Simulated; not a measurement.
**SiO2 (P3_121): the band gap by level of theory**

What experiment reports for this phase, and the runs try to reproduce:
- lattice constant a: 4.9195 ± 0.0014 Å (a; powder XRD, Rietveld refinement; powder; impurity phase in multiphase pyrolysed phosphate tailings, not a pure sample; larger refinement uncertainty; “Study on Pyrolysis Characteristics of Phosphate Tailings under H2O Atmosphere”, 2024, pmc:11084758)
- lattice constant c: 5.4032 ± 0.0026 Å (c; powder XRD, Rietveld refinement; powder; impurity phase in multiphase pyrolysed phosphate tailings, not a pure sample; larger refinement uncertainty; “Study on Pyrolysis Characteristics of Phosphate Tailings under H2O Atmosphere”, 2024, pmc:11084758)

The calculated numbers come from a plane-wave code. Calculated for a static, non-magnetic cell.

The cell is SiO2 (started from an entry of an open crystallographic database); cell and atoms were relaxed with r2SCAN. It is trigonal, P3_121 (No. 152); conventional cell a = 4.920 Å, c = 5.415 Å, 12.61 Å³ an atom. Si has 4 O at 1.61–1.62 Å; O has 2 Si at 1.61–1.62 Å.

```yaml
crystal:
  lattice:
    - [4.91962, 0.00000, 0.00000]
    - [-2.45981, 4.26052, 0.00000]
    - [0.00000, 0.00000, 5.41503]
  atoms:
    - { symbol: Si, position: [0.53112, 0.00000, 0.33333] }
    - { symbol: Si, position: [0.00000, 0.53112, 0.66667] }
    - { symbol: Si, position: [0.46888, 0.46888, 0.00000] }
    - { symbol: O, position: [0.14396, 0.41312, 0.88223] }
    - { symbol: O, position: [0.58688, 0.73084, 0.21556] }
    - { symbol: O, position: [0.26916, 0.85604, 0.54890] }
    - { symbol: O, position: [0.41312, 0.14396, 0.11777] }
    - { symbol: O, position: [0.73084, 0.58688, 0.78444] }
    - { symbol: O, position: [0.85604, 0.26916, 0.45110] }
```

Relaxed lattice by functional, symmetry kept:
```csv
functional,k mesh,a (Å),c (Å),volume (Å³/atom)
PBE,6×6×4,5.018,5.509,13.35
r2SCAN,6×6×4,4.920,5.415,12.61
```

Band edges at fixed r2SCAN geometry:
```csv
level,k mesh,gap (eV),kind,edges,least direct gap (eV)
PBE,6×6×6,5.95,indirect,K → Γ,6.23
r2SCAN,6×6×6,6.60,indirect,K → Γ,6.89
HSE06,6×6×4,7.78,indirect,K → Γ,8.08
PBE0,6×6×4,8.55,indirect,K → Γ,8.85
```
PBE: smearing of 0.02 eV; the others have fixed occupations.
Wave cutoffs: 420 eV, 500 eV (r2SCAN).

The HSE06 gap is indirect, 7.78 eV (K to Γ), below the direct gap of 8.08 eV at Γ–A (0.10 of the way from Γ).

r2SCAN covers 36 % of the step from PBE to HSE06. Among these functionals the gap stays indirect.

r2SCAN (ground state on 6×6×4): The clamped-ion dielectric constant comes out as 2.37 along x and y, 2.40 along z. Born charges, averaged over directions: Si +3.38, O -1.69 e.

Set against measured values:
- Lattice constant a, measured 4.9195 Å: PBE 5.018 (+2.0 %), r2SCAN 4.920 (0.0 %).
- Lattice constant c, measured 5.4032 Å: PBE 5.509 (+2.0 %), r2SCAN 5.415 (+0.2 %).
The calculated lattice is static; the measured one holds thermal expansion and zero-point motion. Reports marked as nanostructured, strained, doped, implanted or mixed samples, and transport gaps, were set aside.

The meshes of the hybrids are coarse, so their gaps aren't converged to the digits shown.

Cost: 7 timed runs behind this (inputs of 9 atoms) needed 10 s to 2.6 min of wall time each (median 49 s), on 2 threads of AMD EPYC 7R13 (Zen 3), plus one NVIDIA H100 GPU for 2 of the runs. Of these: PBE band structure, 10 s on 2 threads; r2SCAN single point, 12 s on 2 threads; PBE relaxation, 31 s on 2 threads; r2SCAN relaxation, 49 s on 2 threads; PBE0 single point, 97 s on one NVIDIA H100 GPU, with 2 threads; HSE06 single point, 2.6 min on one NVIDIA H100 GPU, with 2 threads. The times give a sense of scale, and aren't a controlled comparison. The hosts were shared with other jobs. The program was a development build.
